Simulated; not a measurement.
MoPd$_{2}$: strain energy, fitted

MoPd$_{2}$, Immm, a = 2.762 Å, b = 3.969 Å, c = 8.272 Å. The structure is a Materials Project entry; whether it is the stable form wasn't checked. The program: PBE, PAW, 420 eV, Γ-centred 12×10×4 mesh on 6 atoms, Gaussian smearing 0.10 eV; no spin polarisation. Series: equal strain along all axes, cell held, atoms relaxed; x is the strain in per cent. y is the free energy over the unstrained cell, V0 = 15.116 Å³/atom.

```
x (%) y (meV/atom)
 -4.5             ?
 -3.0         95.55
 -1.5         22.58
  0.0          0.00
  1.5         19.56
  3.0         74.08
  4.5        157.35
```

Question: Fit y = c2 x² + c3 x³ to the other rows, turn c2 into a modulus, and predict the missing energy.

Answer: Least squares on the rows shown. y = 9.4582 x² − 0.37859 x³. In eV per unit strain² c2 is 94.58; the stiffness is B for this strain (E = 9/2 B V0 ε², shape held): 2 × 94.58 × 160.2 / (9 × 15.116) = 223 GPa. At x = -4.5 the fit asked for gives 226.03 meV/atom. The run gave 228.42 meV/atom, so the fit is 2.39 meV/atom too low, 1 % of the span of the series, against an rms of 0.45 meV/atom on the fitted rows. The row lies outside the fitted range. With a term in x⁴ added, a fit to the same known rows predicts 229.88 meV/atom, a smaller miss on the other side.

Wall times with 6 atoms in the input, where recorded: PBE single point, 27 s; PBE relaxation (6 runs), 40 to 50 s each. They ran on one thread (processor not recorded). Each time covers all that its run computed. The program was a development build.
